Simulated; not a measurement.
The system is MnSe.

```
Se Mn
1.0
     0.00000    2.91000    2.91000
     2.91000    0.00000    2.91000
     2.91000    2.91000    0.00000
Se Mn
1 1
Direct
  0.75000 0.75000 0.75000
  0.00000 0.00000 0.00000
```

Base run:

| Property | Result |
| --- | --- |
| Program | unnamed code |
| Functional | LDA |
| Potentials or basis | all-electron LAPW, scalar-relativistic |
| Cutoff | 286 eV |
| Density cutoff | 1142 eV |
| Basis error allowed | 0.001 eV/atom |
| k mesh | 8 × 8 × 8 |
| Occupations | gaussian, width 0.02 eV |
| Spin | collinear spin, ferromagnetic start |
| Starting moments | [0.0, 4.0] μB |

Its results: band gap on the k mesh none (metal or under the smearing width); pressure -3.0 GPa; net moment 4.82 μB per cell; site moments Se +0.12; Mn +4.29 μB.

Task: The run is repeated on the same cell with these changes: functional from LDA to PBEsol; occupations from gaussian, width 0.02 eV to gaussian, width 0.05 eV. What comes out?

Result: Band gap on the k mesh none (metal or under the smearing width); pressure -0.3 GPa; net moment 4.88 μB per cell; site moments Se +0.10; Mn +4.36 μB.

Caveats: a cell with one magnetic atom can't hold antiferromagnetic order, which such compounds often take; semilocal functionals often make such compounds metallic where correlation or magnetic order opens a gap, which also shifts bond lengths.

Not every run made on this cell is shown here.

Wall time of the runs with 2 atoms in the input: PBEsol single point, 20 s; LDA single point, 21 s. They ran on 2 threads of Intel Xeon at 2.7 GHz. Launch command: `dft run input.yaml --threads 2 --pin off --max-ram 6144MiB --backend cpu --events-out ev --progress --plain --runs-dir out`. Each time covers all that its run computed. The hosts were shared with other jobs. The program was a development build.
